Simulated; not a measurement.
Simulated. Plane-wave DFT: an element X is put into a periodic supercell of the crystal below and the atoms relax. X is one of the candidates, and is told by the neutral defect's formation energy over the elements (uncorrected), its moments where the run had spin, and its relaxed neighbours, eight at most.

```
cell
1.0
     0.0000    3.3100    3.3100
     3.3100    0.0000    3.3100
     3.3100    3.3100    0.0000
Cd Te
1 1
Direct
  0.0000 0.0000 0.0000
  0.2500 0.2500 0.2500
```

- host atoms in supercell: 54
- functional: PBE
- wave cutoff: 420 eV
- k mesh: 2, 2, 2
- k shift: 0, 0, 0 mesh steps
- gaussian smearing: 0.02 eV
- start displacement: 0 angstrom
- electrons started on: no chosen atoms
- candidate elements: O, F, P, Ca, Ba, Bi
- found formation energy: -1.679 eV
- found largest move from host sites: 0.16 angstrom

```json
{"supercell vector": "A", "supercell times a (host cell vectors)": "-3", "supercell times b (host cell vectors)": "0", "supercell times c (host cell vectors)": "0"}
{"supercell vector": "B", "supercell times a (host cell vectors)": "0", "supercell times b (host cell vectors)": "0", "supercell times c (host cell vectors)": "-3"}
{"supercell vector": "C", "supercell times a (host cell vectors)": "0", "supercell times b (host cell vectors)": "-3", "supercell times c (host cell vectors)": "0"}
```

| change element | change kind | change place a (host cell vectors) | change place b (host cell vectors) | change place c (host cell vectors) |
| --- | --- | --- | --- | --- |
| X | on Cd | -2 | -2 | -2 |

| found neighbour element | found neighbour distance (angstrom) |
| --- | --- |
| Te | 3.027 |
| Te | 3.027 |
| Te | 3.027 |
| Te | 3.027 |

Q: Which element is X?

A: Ca.

Caveats: the atoms kept the symmetry of the start, so a distorted state could lie lower; the supercell is small.

Time and hardware: 4 timed runs behind this (inputs of 2 to 54 atoms) took 1.4 s to 3.8 min of wall time each, on 8 threads of Arm Neoverse V2. For example: PBE cell relaxation (2 atoms), 1.7 s; PBE single point (54 atoms), 37 s; PBE relaxation (54 atoms), 3.8 min. Launch command: `dft run input.yaml --threads 8 --pin off --max-ram 16384MiB --backend cpu --events-out ev --progress --plain --runs-dir out`. The times give a sense of scale, and aren't a controlled comparison. The machines were shared, so the times are rough. The program was a development build.
